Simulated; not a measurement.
MnNi₃ (Pm-3m): electronic heat capacity from the density of states

Theory: DFT PBE, scalar-relativistic, plane waves, PAW.

Settings: cutoff 420 eV, Γ-centred mesh 12×12×12 on the computed 4-atom cell, Gaussian smearing of 0.10 eV; collinear spin from starting moments 3.49 0.64 0.64 0.64 μB.

Relaxed cell: Pm-3m, a = 3.566 Å, b = 3.566 Å, c = 3.566 Å, α = 90.00°, β = 90.00°, γ = 90.00°, 4 atoms in the primitive cell. Whether it is the stable form of this composition wasn't checked.

The density of states at the Fermi level is 3.419 states/eV in the cell of 4 atoms (1 formula unit; both spins, tetrahedra on a 18×18×18 mesh). The run ends with a moment of 4.86 μB a cell (largest on a site 3.17 μB), and the figure is for this state; a paramagnetic sample can have a quite different one. Another magnetic order, if the compound takes it, can change N(E_F) and the shape of the cell a good deal.

**Question.** What Sommerfeld coefficient does this give?

**Answer.** Per formula unit N(E_F) = 3.419 states/eV. γ = (π²/3) k_B² N(E_F) N_A = 2.357 mJ/(mol K²) per state/eV, so γ = 8.1 mJ/(mol K²), a mole of formula units. This is the bare band result: a measured γ of the same phase and magnetic order is as a rule larger by a factor 1 + λ from phonons and spin fluctuations. N(E_F) at one energy is sensitive to the mesh where the density of states has sharp peaks.

Only parallel moments were tried here.

Only this magnetic start was tried.

Cost: the run behind this (4 atoms in its input, 2 SCF iterations) took 79 s of wall time on one thread (processor not recorded). The command was `dft run input.yaml --threads 1 --pin off --max-ram 2560MiB --backend cpu --events-out ev --progress --plain --runs-dir out`. The program was a development build.
